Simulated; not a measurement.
YbCu2Si2:

```
Yb Cu Si
1.0
    -2.01830    2.01830    4.90160
     2.01830   -2.01830    4.90160
     2.01830    2.01830   -4.90160
Yb Cu Si
1 2 2
Direct
  0.00000 0.00000 0.00000
  0.25000 0.75000 0.50000
  0.75000 0.25000 0.50000
  0.38076 0.38076 0.00000
  0.61924 0.61924 0.00000
```

The cell comes from a database or a generator and needn't be the stable form of this composition.

Base run:

* Program: an electronic-structure code
* Functional: PBEsol
* Potentials or basis: built-in PAW
* Cutoff: 420 eV
* Density cutoff: 1680 eV
* k mesh: 9 × 9 × 9
* Occupations: fermi-dirac, width 0.05 eV
* Spin: collinear spin, ferromagnetic start
* Starting moments: [1.0, 0.6, 0.6, 0.0, 0.0] μB

Its results: band gap on the k mesh none (metal or under the smearing width); pressure -5.0 GPa; net moment 0.00 μB per cell; largest force 0.149 eV/Å.

The run is repeated on the same cell with these changes: functional from PBEsol to LDA. What comes out?

Band gap on the k mesh none (metal or under the smearing width); pressure -8.4 GPa; net moment 0.00 μB per cell; largest force 0.245 eV/Å.

LDA binds more tightly than PBEsol, so the same cell stands under less pressure.

Caveats: spin-orbit coupling is left out, which moves the levels of the heavy elements; without U or exact exchange the f levels are misplaced, which can close gaps and shift moments and volumes; the PAW data sets come from PBE, with cores solved anew for the run's functional, which leaves a small shift of forces and pressure.

Not every run made on this cell is shown here.

Wall time of the runs with 5 atoms in the input: PBEsol band structure, 64 s; LDA band structure, 70 s. They ran on 2 threads of Arm Neoverse V1. Launch command: `dft run input.yaml --threads 2 --pin off --max-ram 5632MiB --backend cpu --events-out ev --progress --plain --runs-dir out`. This isn't a like-for-like benchmark. The hosts were shared, so the times are rough. The program was a development build.
